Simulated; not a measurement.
HfTe2: single point with RPBE

Crystal: HfTe2.

```
Hf Te
1.0
     3.99240    0.00000    0.00000
    -1.99620    3.45752    0.00000
     0.00000    0.00000    7.03236
Hf Te
1 2
Cartesian
  -0.0243 0.0214 -0.0539
  1.9998 1.1211 5.3117
  -0.0519 2.2889 1.7651
```

The cell is a database's computed one.

The cell isn't the ideal one: atoms moved at random, drawn with an rms of 0.05 Å.

```
Program             : unnamed code
Task                : single point
Functional          : RPBE
Potentials or basis : built-in PAW earlier set
Cutoff              : 620 eV
Density cutoff      : 2480 eV
k mesh              : 6 × 6 × 3
Occupations         : gaussian, width 0.05 eV
Spin                : collinear spin, random start
Starting moments    : [-0.24, 0.0, 0.0] μB
```

* Pressure: 2.4 GPa
* Largest force: 0.927 eV/Å
* Band gap on the k mesh: none (metal or under the smearing width)
* Net moment: 0.00 μB per cell
* Absolute moment: 0.00 μB per cell

Forces on the atoms (eV/Å):
```
Hf   0.061 -0.228  0.896
Te  -0.174  0.186 -0.786
Te   0.113  0.043 -0.110
```

Stress tensor (GPa, compression positive):
```
 2.15 -0.32  0.79
-0.32  1.64 -0.37
 0.79 -0.37  3.35
```

Levels at points of the mesh, in eV from the Fermi level:
Spin up:
```
             k point  band 26  band 27  band 28  band 29  band 30  band 31  band 32  band 33
  (0.00, 0.00, 0.00)    -2.30    -0.39     0.16     0.20     0.81     0.87     0.89     3.80
 (0.00, -0.50, 0.00)    -2.75    -2.40    -2.38    -1.33     0.07     2.28     2.33     3.38
 (-0.50, 0.00, 0.00)    -2.76    -2.41    -2.34    -1.36     0.07     2.28     2.33     3.36
(-0.50, -0.50, 0.00)    -2.67    -2.48    -2.30    -1.36     0.05     2.27     2.28     3.37
```
Spin down:
| k point | band 27 | band 28 | band 29 | band 30 | band 31 | band 32 |
| --- | --- | --- | --- | --- | --- | --- |
| (0.00, 0.00, 0.00) | -0.39 | 0.16 | 0.20 | 0.81 | 0.87 | 0.89 |
| (0.00, -0.50, 0.00) | -2.40 | -2.38 | -1.33 | 0.07 | 2.28 | 2.33 |
| (-0.50, 0.00, 0.00) | -2.41 | -2.34 | -1.36 | 0.07 | 2.28 | 2.33 |
| (-0.50, -0.50, 0.00) | -2.48 | -2.30 | -1.36 | 0.05 | 2.27 | 2.28 |

It took 53 s on 2 threads of Arm Neoverse V1 (shared host), peak memory 0.74 GiB.

Caveat: the PAW data sets come from PBE, with cores solved anew for the run's functional, which leaves a small shift of forces and pressure; the starting moments weren't kept. The run has no spin-orbit coupling, so splittings on Hf, Te are missing.
